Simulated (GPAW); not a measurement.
The system is LiO.

```
O Li
1.0
     2.53812    0.00000    0.00000
     0.00000    2.53812    0.00000
     0.00000    0.00000    2.53812
O Li
1 1
Direct
  0.00000 0.00000 0.00000
  0.50000 0.50000 0.50000
```

The cell comes from a database or a generator and needn't be the stable form of this composition.

```yaml
Program: GPAW 26.7.0
Task: relaxation of cell and atoms
Functional: PBE
Dispersion: D3(BJ)
Potentials_or_basis: GPAW PAW data sets (gpaw-data 1.2.1)
Cutoff: 800 eV
Basis: pw
k_mesh: 10 × 10 × 10
Occupations: fermi-dirac, width 0.05 eV
Spin: no spin polarisation
```

At the start: pressure -7.3 GPa; volume 8.18 Å³/atom.

Question: Where does the relaxation end?

Answer: Over 4 steps the energy falls by 16.2 meV/atom and the volume is 7.51 Å³/atom (-8.2 %); space group Pm-3m (No. 221, to 0.05 Å).

The path:
```tsv
step	energy change (eV)	largest force (eV/Å)	pressure (GPa)	volume (Å³)
1	0.0000	0.0000	-7.26	16.35
2	-0.0056	0.0000	-6.71	16.22
3	-0.0319	0.0000	0.91	14.87
4	-0.0324	0.0000	-0.08	15.01
```

Final structure:
```
O Li
1.0
     2.46700    0.00000    0.00000
     0.00000    2.46700    0.00000
     0.00000    0.00000    2.46700
O Li
1 1
Direct
  0.00000 0.00000 0.00000
  0.50000 0.50000 0.50000
```

Caveat: the data sets keep Ga 3d, Li 1s and Be 1s frozen, and some such compounds lay over 1.5 % in volume off other programs; the real-space grid changes only in steps as the cell moves; an odd number of electrons without spin polarisation forces a metal; a magnetic or distorted state may lie lower; pairwise dispersion overbinds metals, which lowers pressure and volume.

The PBE+D3(BJ) cell relaxation behind this (2 atoms in its input) needed 19 s (wall time) on one thread of Intel Xeon 6975P-C (Granite Rapids). The host was shared with other jobs, which can slow a run.
